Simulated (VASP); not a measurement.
Input of a VASP 6.6.1 run:

The input INCAR:

```
SYSTEM = TaRu
PREC     = Accurate       ! precision mode
ENCUT    = 520            ! plane-wave cutoff, eV
EDIFF    = 1E-6           ! SCF threshold, eV
ISMEAR   = 0              ! smearing method
SIGMA    = 0.1            ! smearing width, eV
LREAL    = .False.        ! projectors in reciprocal space
LASPH    = .True.         ! aspherical terms in the spheres
NELM     = 100            ! most SCF steps
ALGO     = Fast           ! electronic algorithm
ISIF     = 2              ! what is computed and relaxed
LWAVE    = .False.        ! write WAVECAR
LCHARG   = .False.        ! write CHGCAR
GGA      = PS             ! functional
NBANDS   = 20             ! bands
```

KPOINTS

```
Automatic mesh
0
Gamma
  14 14 12
  0 0 0
```

The input POSCAR:

```
TaRu
1.0
    3.0530000000      0.0000000000      0.0000000000
    0.0000000000      3.0530000000      0.0000000000
    0.0000000000      0.0000000000      3.3890000000
Ta Ru
1 1
Direct
    0.5000000000      0.5000000000      0.5000000000
    0.0000000000      0.0000000000      0.0000000000
```

Potentials or basis: VASP PAW PBE potentials, release 64 (Ta_pv, Ru_pv).

Run with:

```console
$ cat potpaw_PBE.64/Ta_pv/POTCAR potpaw_PBE.64/Ru_pv/POTCAR > POTCAR
$ mpirun -np 1 vasp_std > vasp.out
```

Q: Predict the band gap on the k mesh.

A: None (metal or under the smearing width).

Q: What does it give for the pressure?

A: -5.1 GPa.

Stress tensor (GPa, compression positive):
```
-5.74  0.00  0.00
 0.00 -5.74  0.00
 0.00  0.00 -3.92
```

Caveat: the PAW data sets were made with another functional, which shifts forces and pressure a little. The run has no spin-orbit coupling, so splittings on Ta are missing.

Cost: the PBEsol single point behind this (2 atoms in its input) took 44 s (wall time) on one MPI rank of Intel Xeon 6975P-C (Granite Rapids). The host was shared, so the time is rough.
